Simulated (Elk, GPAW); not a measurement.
Given: the input of a run of GPAW 26.7.0 (ASE script) on Au. This isn't the form of Au at room conditions, which is fcc.

Contents of run.py:

```python
from ase import Atoms
from ase.dft.bandgap import bandgap
from ase.io import write
from ase.units import GPa
from gpaw import GPAW, PW, setup_paths

setup_paths.insert(0, '.')

atoms = Atoms(['Au', 'Au'],
              cell=[[2.8154890579, 0.0, 0.0],
                    [-0.0129553469, 2.8201795887, 0.0],
                    [-1.1378916452, -1.1854109603, 4.9240140333]],
              scaled_positions=[[0.672862, 0.665962, 0.274055],
                                [0.327138, 0.334038, 0.725945]],
              pbc=True)

calc = GPAW(mode=PW(600),
            xc='PBEsol',
            kpts={'size': (10, 10, 6), 'gamma': True},
            occupations={'name': 'fermi-dirac', 'width': 0.05},
            nbands=23,
            convergence={'density': 1e-05, 'energy': 1e-05},
            maxiter=150,
            txt='gpaw.txt')
atoms.calc = calc
energy = atoms.get_potential_energy()
forces = atoms.get_forces()
stress = atoms.get_stress()
calc.write('gs.gpw')
write('result.traj', atoms)
print(f'Energy: {energy:.6f} eV')
print('Forces (eV/A):')
print(forces.round(4))
print('Stress (GPa):', (stress / GPa).round(3))
print('Fermi level:', round(calc.get_fermi_level(), 4), 'eV')
print(f'Gap: {bandgap(calc)[0]:.4f} eV, direct: {bandgap(calc, direct=True)[0]:.4f} eV')
```

Potentials or basis: PAW data sets generated in the run's folder for this functional, pw.

Run with:

```console
$ gpaw-setup -f PBEsol Au
$ OMP_NUM_THREADS=1 python run.py
```

**Question.** Set up the same calculation for Elk 11.2.3 (patched build). Potentials or basis there: all-electron APW+lo, large basis.

**Answer.** As run (cutoffs and basis follow the program's own potentials, and thresholds, step limits or extra output files can differ):

File elk.in:

```
tasks
  0
  33
  43
  53

xctype
  22

rgkmax
  10.0

gmaxvr
  20.0

lmaxapw
  10

lmaxo
  10

nrmtscf
  1.5

nxlo
  2

lorbcnd
  .true.

nempty
  8

epspot
  1e-06

epsengy
  1e-05

maxscl
  120

stype
  3

swidth
  0.001837466

tforce
  .true.

plot3d
  0 0 0
  1 0 0
  0 1 0
  0 0 1
  15 15 26

tshift
  .false.

sppath
  './'

avec
  5.32050322631 0.00000000000 0.00000000000
  -0.02448205749 5.32936704490 0.00000000000
  -2.15030356893 -2.24010206010 9.30503795675

atoms
  1
  'Au.in'
  2
  0.6728620000 0.6659620000 0.2740550000   0.000 0.000 0.000
  0.3271380000 0.3340380000 0.7259450000   0.000 0.000 0.000

ngridk
  10 10 6
```

Au.in

```
 'Au'                                       : spsymb
 'gold'                                     : spname
  -79.0000                                  : spzn
   359048.0562                              : spmass
  0.225018E-06    2.4200    44.0868    700    : rminsp, rmt, rmaxsp, nrmt
  22                                        : nstsp
   1   0   1   2.00000  T                   : nsp, lsp, ksp, occsp, spcore
   2   0   1   2.00000  T
   2   1   1   2.00000  T
   2   1   2   4.00000  T
   3   0   1   2.00000  T
   3   1   1   2.00000  T
   3   1   2   4.00000  T
   3   2   2   4.00000  T
   3   2   3   6.00000  T
   4   0   1   2.00000  T
   4   1   1   2.00000  T
   4   1   2   4.00000  T
   4   2   2   4.00000  T
   4   2   3   6.00000  T
   4   3   3   6.00000  F
   4   3   4   8.00000  F
   5   0   1   2.00000  T
   5   1   1   2.00000  F
   5   1   2   4.00000  F
   5   2   2   4.00000  F
   5   2   3   6.00000  F
   6   0   1   1.00000  F
   1                                        : apword
    0.1500   0  F                           : apwe0, apwdm, apwve
   0                                        : nlx
   7                                        : nlorb
   0   2                                    : lorbl, lorbord
    0.1500   0  F                           : lorbe0, lorbdm, lorbve
    0.1500   1  F
   1   2                                    : lorbl, lorbord
    0.1500   0  F                           : lorbe0, lorbdm, lorbve
    0.1500   1  F
   2   2                                    : lorbl, lorbord
    0.1500   0  F                           : lorbe0, lorbdm, lorbve
    0.1500   1  F
   3   2                                    : lorbl, lorbord
    0.1500   0  F                           : lorbe0, lorbdm, lorbve
    0.1500   1  F
   3   2                                    : lorbl, lorbord
    0.1500   0  F                           : lorbe0, lorbdm, lorbve
   -2.9275   0  T
   1   2                                    : lorbl, lorbord
    0.1500   0  F                           : lorbe0, lorbdm, lorbve
   -2.0422   0  T
   2   2                                    : lorbl, lorbord
    0.1500   0  F                           : lorbe0, lorbdm, lorbve
   -0.2406   0  T
```

Potentials or basis: APW+lo converged.

Launch:

```console
$ OMP_NUM_THREADS=2 elk
```

Both were run:

|  | GPAW | Elk |
| --- | --- | --- |
| Largest force | 0.123 eV/Å | 0.131 eV/Å |

Wall times with 2 atoms in the input: PBEsol single point in GPAW, 99 s on one thread, on Arm Neoverse V2. The hosts were shared with other jobs.
